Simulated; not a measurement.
## Two states of GdAg

```yaml
crystal:
  lattice:
    - [7.18693, 0.00000, 0.00000]
    - [0.00000, 3.59346, 0.00000]
    - [0.00000, 0.00000, 3.59346]
  atoms:
    - { symbol: Ag, position: [0.00000, 0.00000, 0.00000] }
    - { symbol: Ag, position: [0.50000, 0.00000, 0.00000] }
    - { symbol: Gd, position: [0.25000, 0.50000, 0.50000] }
    - { symbol: Gd, position: [0.75000, 0.50000, 0.50000] }
```

Level: PBE; 420 eV; 4×7×7 Γ-centred mesh; methfessel-paxton occupations (width 0.0123 eV); the program, fixed geometry.

State A: Gd3 up, Gd4 down (collinear spin). State B: Gd3 up, Gd4 up (collinear spin).

Task: Compare the two self-consistent states.

Result: State B is lower by 4.6 meV an atom at zero smearing.

```csv
state,free energy (meV/atom),largest moment in a small sphere (μB),net moment (μB/cell),gap on mesh (eV),pressure (GPa),largest force (eV/Å)
A,4.5,7.00,0.00,metal,5.5,0.00
B,0.0,7.02,14.47,metal,5.1,0.00
```

Origin: a database entry at a rescaled volume. Caveats: f shells without a U or exact exchange are poorly placed.

Run times: of two timed runs behind this (inputs of 4 atoms), the shorter took 47 s of wall time and the longer 49 s, on one thread (processor not recorded). The program was a development build.
